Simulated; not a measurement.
## What a change of settings does to a run on ThSb

The cell is COD entry 9008745, as deposited and not checked against the literature; nothing was relaxed. The listed cell was then made from it by scaling, straining or moving an atom.

First run: DFT, PBE, all-electron LAPW, scalar-relativistic.

```yaml
crystal:
  lattice:
    - [0.0, 3.1377980189, 3.1377980189]
    - [3.1377980189, 0.0, 3.1377980189]
    - [3.1377980189, 3.1377980189, 0.0]
  atoms:
    - { symbol: Th, position: [0.0, 0.0, 0.0] }
    - { symbol: Sb, position: [0.5, 0.5, 0.5] }
kpoints:
  mp_grid: { grid: [10, 10, 10] }
scf:
  occupations: { method: fermi_dirac, width: 0.05 }
hamiltonian:
  xc: pbe
  pseudopotentials: { kind: all_electron, lapw: { basis_error: 0.0005 } }
output:
  forces: true
  stress: true
  eigenvalues: true
```

Result: converged; pressure 3.98 GPa; 9 SCF iterations.

Spin–orbit coupling is left out, though it moves levels of the heavy atoms by tenths of an eV or more.

The input is then changed:

```diff
@@ -11,4 +11,5 @@
 scf:
   occupations: { method: fermi_dirac, width: 0.05 }
+  mixing: { algorithm: anderson, beta: 0.9 }
 hamiltonian:
   xc: pbe
@@ -18,3 +19,5 @@
   stress: true
   eigenvalues: true
+basis:
+  xc_grid: 4
```

(1) What does the second run give?

## Answers

(1) It converged; energy at zero smearing 0.0 meV/atom from the first run; pressure 3.98 GPa; 9 SCF iterations.

Of two timed runs behind this (inputs of 2 atoms), the shorter took 9.8 s of wall time and the longer 16 s, on one thread of Intel Xeon Platinum 8559C (Emerald Rapids), where recorded. Some hosts were shared, and the program was a development build.
